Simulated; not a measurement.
# BAs: a single-point run

The task is a single-point run on BAs. The structure is shown as the input types it.

Computed with an electronic-structure code (Kohn-Sham DFT, with the functional, basis and potentials that each input names (as first typed), unless a step's input says otherwise).

**1. Starting point**

Symmetry: F-43m, No. 216, cubic system. Conventional cell: a = 4.777 Å, b = 4.777 Å, c = 4.777 Å, α = 90.00°, β = 90.00°, γ = 90.00°. B (site symmetry -43m) is surrounded by 4 As at 2.07 Å. Around As (site symmetry -43m) lie 4 B at 2.07 Å.

As a file:

```
B As
1.0
     0.00000    2.38850    2.38850
     2.38850    0.00000    2.38850
     2.38850    2.38850    0.00000
B As
1 1
Direct
  0.00000 0.00000 0.00000
  0.75000 0.75000 0.75000
```

**2. Running it**

input.yaml reads:

```yaml
crystal:
  lattice:
    - [0.0, 2.3885, 2.3885]
    - [2.3885, 0.0, 2.3885]
    - [2.3885, 2.3885, 0.0]
  atoms:
    - { symbol: B, position: [0.0, 0.0, 0.0] }
    - { symbol: As, position: [0.75, 0.75, 0.75] }
kpoints:
  mp_grid: { grid: [15, 15, 15] }
  band_path:
    path:
      - [0.0, 0.0, 0.0]
      - [-0.5, -0.5, 0.0]
      - [-0.375, -0.375, 0.25]
      - [-0.375, 0.0, 0.375]
      - [0.0, 0.0, 0.0]
      - [0.0, 0.0, 0.5]
      - [-0.5, -0.25, 0.25]
      - [-0.5, -0.5, 0.0]
    npoints: 5
scf:
  occupations: { method: fermi_dirac, width: 0.03 }
  max_iter: 100
hamiltonian:
  xc: pbesol
  pseudopotentials: { kind: paw }
  hubbard: { sites: [{ species: B, l: p, u_eff: 40.0 }] }
output:
  forces: true
  stress: true
  eigenvalues: true
  efg: { contact_densities: true }
```

Command:

```bash
$ dft run input.yaml --threads 1 --pin off --max-ram 2048MiB --backend cpu --events-out ev --progress --plain --runs-dir out
```

What happens when this is run?

This run ends as converged, with warnings (filled band counts differ across k points). It gives a pressure of 98 GPa, which is large; a structure far from rest gives such values too, whatever the setting.

In the input, hamiltonian.hubbard.sites is [{species: B, l: p, u_eff: 40.0}]. The U is far outside the few eV that correlated shells need; it reshapes the shell's occupations.

To check: delete hamiltonian.hubbard.sites.

Time and hardware: of two timed runs behind this (inputs of 2 atoms), the shorter needed 5 s of wall time and the longer 7.9 s, on one thread of Arm Neoverse V2. The hosts were shared with other jobs. The program was a development build.
